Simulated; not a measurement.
# ZnO: strain and displacement

```
CELL_PARAMETERS angstrom
3.24940 0.00000 0.00000
-1.62470 2.81406 0.00000
0.00000 0.00000 5.20380
ATOMIC_POSITIONS crystal
Zn 0.33333 0.66667 0.00000
Zn 0.66667 0.33333 0.50000
O 0.33333 0.66667 0.38210
O 0.66667 0.33333 0.88210
```

Atom numbers follow the list: Zn1, Zn2, O3, O4.

The cell comes from COD entry 9004178, which wasn't checked; take it as a given geometry.

Computed with DFT, LDA, all-electron LAPW, scalar-relativistic.

Numerical set-up: a Γ-centred 11×11×6 k mesh, Fermi–Dirac smearing of 0.02 eV, basis error target 0.5 meV/atom, no spin polarisation.

The unchanged cell is at -7.03 GPa.

Semilocal functionals give too small gaps.

x, y and z are the Cartesian axes of the cell as listed; fractional coordinates follow a strain, and an engineering shear is twice the off-diagonal strain component.

(1) With this change (equal xy, yz and zx engineering shear strains of -3 %), what becomes of the energy and stress and forces and gap?

(2) With this change (equal xy, yz and zx engineering shear strains of -1 %), what becomes of the energy and stress and forces and gap?

With equal xy, yz and zx engineering shear strains of +2 %: energy change +3 meV/atom; stress change (xx, yy, zz, yz, xz, xy) 0.11, 0.08, 0.05, -1.10, -1.10, -1.71 GPa, compression positive; change of the force on O4 (0.195, 0.061, -0.011) eV/Å; gap on the k mesh 0.75 → 0.72 eV.

With equal xy, yz and zx engineering shear strains of -2 %: energy change +3 meV/atom; stress change (xx, yy, zz, yz, xz, xy) 0.11, 0.08, 0.05, 1.12, 1.12, 1.74 GPa, compression positive; change of the force on O4 (-0.224, -0.082, -0.011) eV/Å; gap on the k mesh 0.75 → 0.70 eV.

(3) With this change (equal xy, yz and zx engineering shear strains of +1 %), what becomes of the energy and stress and forces and gap?

(4) With this change (equal xy, yz and zx engineering shear strains of +3 %), what becomes of the energy and stress and forces and gap?

Results:

(1) Energy change +6 meV/atom; stress change (xx, yy, zz, yz, xz, xy) 0.26, 0.17, 0.11, 1.68, 1.69, 2.62 GPa, compression positive; change of the force on O4 (-0.349, -0.132, -0.025) eV/Å; gap on the k mesh 0.75 → 0.68 eV.

(2) Energy change under 1 meV/atom; stress change (xx, yy, zz, yz, xz, xy) 0.03, 0.02, 0.01, 0.56, 0.56, 0.87 GPa, compression positive; change of the force on O4 (-0.108, -0.038, -0.003) eV/Å; gap on the k mesh 0.75 → 0.73 eV.

(3) Energy change under 1 meV/atom; stress change (xx, yy, zz, yz, xz, xy) 0.03, 0.02, 0.01, -0.55, -0.55, -0.86 GPa, compression positive; change of the force on O4 (0.101, 0.033, -0.003) eV/Å; gap on the k mesh 0.75 → 0.73 eV.

(4) Energy change +6 meV/atom; stress change (xx, yy, zz, yz, xz, xy) 0.23, 0.18, 0.10, -1.64, -1.65, -2.56 GPa, compression positive; change of the force on O4 (0.285, 0.083, -0.024) eV/Å; gap on the k mesh 0.75 → 0.70 eV.

Cost: 7 timed runs behind this (inputs of 4 atoms) took 2.2 to 11 min of wall time each (median 11 min), on one thread of Arm Neoverse V1 or Arm Neoverse V2. Launch command: `dft run input.yaml --threads 1 --pin off --max-ram 6144MiB --backend cpu --events-out ev --progress --plain --runs-dir out`. The hosts were shared, so the times are rough. The program was a development build.
